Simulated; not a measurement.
# MgCl2: normal modes, part 2 of 2

This session takes MgCl2 and sets out to relax the cell and get the zone-centre phonons.

DFT PBEsol, scalar-relativistic, plane waves, PAW. Earlier steps stand in the parts before.

**4. The reference: the undisturbed cell on the scan's mesh**

Contents of input.yaml:

```yaml
crystal:
  lattice:
    - [3.6202583896, 0.0, 0.0]
    - [-1.8101291948, 3.1352357337, 0.0]
    - [0.0, 0.0, 6.3227646835]
  atoms:
    - { symbol: Mg, position: [0.0, 0.0, 0.0] }
    - { symbol: Cl, position: [0.3333333333, 0.6666666667, 0.2167083165] }
    - { symbol: Cl, position: [0.6666666667, 0.3333333333, 0.7832916835] }
basis:
  ecutwfc: 420
kpoints:
  mp_grid: { grid: [9, 9, 4] }
hamiltonian:
  xc: pbesol
scf:
  occupations: { method: gaussian, width: 0.05 }
output:
  forces: true
  stress: true
  eigenvalues: true
```

The program printed, cut to the lines that bear on the results:

```text
[...]
Pseudopotentials: kind: paw
Pseudopotential: Mg, paw, valence charge 10, recommended cutoff 420 eV (normal), Mg.paw
Pseudopotential: Cl, paw, valence charge 7, recommended cutoff 420 eV (normal), Cl.paw
Functional definition: PBEsol
[...]
Crystal: 3 atoms, lattice volume = 71.766 Å³
Basis set: ecut = 420 eV, 1377 PW (Γ), exchange–correlation on 50×50×90 points (8 copies of the dense FFT grid, shifted against one another)
Bands: 16, of which v1, the nominal top of the filled ones, is band 12 counted from 1 (11 counted from 0)
Symmetry: 12 space group operations
Space group: P-3m1 (ITA 164), of the structure as read, at distance tolerance 4.2e-5 Å
k-points: 43 of 324
[...]
SCF iter   1: F=—  HF=-4039.293512 eV  |F-HF|=—  |Δ(HF+E_count)|=         —  Δρ=3.68e-3  dr2=1.28e-2  ethr=1.77e-3  ⟨swp⟩=7.5  Hψ=3838  notcnv=0
[...]
SCF iter   6: F=-4039.289246 eV  HF=-4039.289246 eV  |F-HF|=3.63e-8  |Δ(HF+E_count)|=   4.95e-7  Δρ=3.30e-6  dr2=9.59e-9  ethr=4.17e-10  ⟨swp⟩=6.7  Hψ=3125  notcnv=0
[...]
SCF converged after 6 iterations
Free energy (F): -4039.289246 eV
[...]
E sigma→0 (E₀):  -4039.289246 eV
Fermi energy:    4.044081 eV
[...]
--- Forces (eV/Å), atoms counted from 1 ---
  atom   1  Mg     0.00000000     0.00000000     0.00000000
  atom   2  Cl     0.00000000     0.00000000     0.00149483
  atom   3  Cl     0.00000000    -0.00000000    -0.00149483
[...]
--- Stress (GPa, compression-positive) ---
       -0.001523      -0.000000      -0.000000
        0.000000      -0.001523      -0.000000
       -0.000000       0.000000       0.023014
  P = ⅓ Tr σ = 0.0067 GPa (0.067 kbar)
--- Band table (eV; the first three rows and the last of 43) ---
  k-point 0: bands = ["-71.6897", "-38.6360", "-38.6302", "-38.6302", "-12.3817", "-11.6158", "-1.6607", "0.7527", "0.7527", "1.1615", "1.1615", "1.1982", "6.8581", "8.3545", "11.5211", "11.5211"]
[...]
```

Run time: 1.9 s. Hardware: 1 thread of an x86-64 CPU, shared host; peak memory 0.4 GiB.

The reference gives a free energy of -4039.2892 eV, pressure 0.01 GPa, largest force 0.001 eV/Å and gap on the mesh 5.63 eV.

**5. Zone-centre phonons by finite displacements**

Edit input.yaml of step 4 so:

```diff
@@ -18,4 +18,8 @@
 output:
-  forces: true
-  stress: true
   eigenvalues: true
+phonons:
+  method: fd
+  supercell: [1, 1, 1]
+  amplitude: 0.02
+  eigenvectors: true
+  dielectric: false
```

The program printed, cut to the lines that bear on the results:

```text
[...]
[... 4 set-up lines as earlier in the session ...]
[...]
Crystal: 3 atoms, lattice volume = 71.766 Å³
Basis set: ecut = 420 eV, 1377 PW (Γ), exchange–correlation on 50×50×90 points (8 copies of the dense FFT grid, shifted against one another)
Bands: 16, of which v1, the nominal top of the filled ones, is band 12 counted from 1 (11 counted from 0)
[... 1 set-up line as earlier in the session ...]
k-points: 43 of 324
[...]
SCF iter   1: F=—  HF=-4039.293512 eV  |F-HF|=—  |Δ(HF+E_count)|=         —  Δρ=3.68e-3  dr2=1.28e-2  ethr=1.77e-3  ⟨swp⟩=7.5  Hψ=3838  notcnv=0
[...]
Symmetry: 2 space group operations
[...]
--- Band table (eV; the first three rows and the last of 43) ---
  k-point 0: bands = ["-71.6898", "-38.6361", "-38.6303", "-38.6303", "-12.3817", "-11.6158", "-1.6607", "0.7526", "0.7526", "1.1615", "1.1615", "1.1981", "6.8580", "8.3544", "11.5211", "11.5211"]
[...]
--- Phonons: 3 displaced members + reference (amplitude 0.02 Å, Σ member SCF iterations 19) ---
  symmetry images taken by strict's conditions (phonons.symmetry_images: auto; settled by no image being taken that strict refuses)
  ASR residual: 4.150e-4 → 0.000e0 eV/Å²; symmetrization residual: 8.045e-5 eV/Å²
  largest component of a force at the reference: 1.5e-3 eV/Å
  ASR residual per site (eV/Å²): 4.15e-4 1.04e-4 1.04e-4
  Γ frequencies (cm⁻¹): 0.00 0.00 0.00 154.24 154.24 230.00 249.41 249.41 355.68
  density of states and harmonic sums: on the 20×20×10 q-mesh, interpolated from the force constants of a 1×1×1 supercell (no non-analytic term)
  largest difference from the sums on the solved wave vectors: F 5.10e-1 eV, S 7.68e-4 and C_V 2.58e-4 eV/K
[...]
```

Run time: 16 s. Hardware: 1 thread of an x86-64 CPU, shared host; peak memory 0.5 GiB.

The modes, lowest first (cm⁻¹, without the LO–TO term): 1: 0, 2: 0, 3: 0, 4: 154, 5: 154, 6: 230, 7: 249, 8: 249, 9: 356. Three modes near zero are the rigid translations.

**6. Results**

The summary covers parts 1 to 2. Changes of volume or cell count from the first structure of part 1.

```
                                                               quantity                                                                       value
                                                           relaxed cell  a = 3.620 Å, b = 3.620 Å, c = 6.323 Å, α = 90.00°, β = 90.00°, γ = 120.00°
                                                   space group (0.01 Å)                                                             P-3m1 (No. 164)
                                                                 volume                                                               23.92 Å³/atom
formation energy (elements from runs with the same settings, not shown)                                                               -1.94 eV/atom
                                                                  modes                                                        9 from 0 to 356 cm⁻¹
```

The cell grew by 5.5 % in volume on relaxing. The shape changed too: the edges of the input's cell moved by -0.6, -0.6, +6.7 %. One edge grew alone, across layers that this level holds without a dispersion term. The cell is stable against its own zone-centre modes, which says nothing of other wave vectors. Layers here are held mostly by dispersion, which this level lacks, so their spacing and the stiffness across them are unreliable there.
